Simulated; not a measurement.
InGaAs2: single point with PBE

The system is InGaAs2.

```
In As Ga
1.0
     2.11442    1.22076    6.90051
    -2.11442    1.22076    6.90051
     0.00000   -2.44152    6.90051
In As Ga
1 2 1
Direct
  0.62486 0.62486 0.62486
  0.49560 0.49560 0.49560
  0.00475 0.00475 0.00475
  0.12479 0.12479 0.12479
```

The cell comes from a database or a generator and needn't be the stable form of this composition.

- Program: an electronic-structure code
- Task: single point
- Functional: PBE
- Potentials or basis: built-in PAW
- Cutoff: 420 eV (not typed: the program's choice for these potentials)
- k mesh: 7 × 7 × 7
- Occupations: fermi-dirac, width 0.05 eV
- Spin: no spin polarisation

The pressure is -0.1 GPa, the largest force is 0.053 eV/Å and the band gap on the k mesh is none (metal or under the smearing width).

Forces in eV/Å, atoms in the order of the input:
```
In   0.000  0.000 -0.048
As   0.000  0.000 -0.032
As   0.000  0.000  0.053
Ga   0.000  0.000  0.026
```

Stress tensor (GPa, compression positive):
```
-0.14  0.00  0.00
 0.00 -0.14  0.00
 0.00  0.00  0.03
```

Levels at points of the mesh, in eV from the Fermi level:
```csv
k point,band 24,band 25,band 26,band 27,band 28,band 29,band 30,band 31,band 32,band 33
"(0.00, 0.00, 0.00)",-1.15,-1.15,-0.61,-0.15,-0.05,-0.05,0.87,3.62,3.62,3.70
```

It took 3.6 s on 2 threads of INTEL(R) XEON(R) PLATINUM 8581C CPU @ 2.30GHz (Emerald Rapids), with other jobs on the host, peak memory 0.5 GiB.
